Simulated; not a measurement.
MnSe:

```
CELL_PARAMETERS angstrom
0.00000 2.73429 2.73429
2.73429 0.00000 2.73429
2.73429 2.73429 0.00000
ATOMIC_POSITIONS crystal
Se 0.50000 0.50000 0.50000
Mn 0.00000 0.00000 0.00000
```

The cell is a database's computed one.

Base run:

* Program: an electronic-structure code
* Functional: PBEsol
* Potentials or basis: built-in PAW
* Cutoff: 420 eV
* Density cutoff: 1680 eV
* k mesh: 8 × 8 × 8
* Occupations: fermi-dirac, width 0.05 eV
* Spin: collinear spin, ferromagnetic start
* Starting moments: [0.0, 4.0] μB

Its results: band gap on the k mesh none (metal or under the smearing width); pressure -6.2 GPa; net moment 4.69 μB per cell; site moments Se +0.10; Mn +4.26 μB.

Q: The run is repeated on the same cell with these changes: functional from PBEsol to BLYP. What comes out?

A: Band gap on the k mesh none (metal or under the smearing width); pressure 1.5 GPa; net moment 4.67 μB per cell; site moments Se +0.13; Mn +4.23 μB.

BLYP binds less tightly than PBEsol, so the same cell stands under more pressure.

Caveats: a cell with one magnetic atom can't hold antiferromagnetic order, which such compounds often take; semilocal functionals often make such compounds metallic where correlation or magnetic order opens a gap, which also shifts bond lengths; the PAW data sets come from PBE, with cores solved anew for the run's functional, which leaves a small shift of forces and pressure; the potentials were made for another functional, which shifts forces and pressure (some runs).

Not every run made on this cell is shown here.

Wall-clock times with 2 atoms in the input: BLYP band structure, 5.5 s; PBEsol band structure, 7.5 s. They ran on 2 threads of Arm Neoverse V1. Launch command: `dft run input.yaml --threads 2 --pin off --max-ram 5632MiB --backend cpu --events-out ev --progress --plain --runs-dir out`. Each time covers all that its run computed. The hosts were shared with other jobs. The program was a development build.
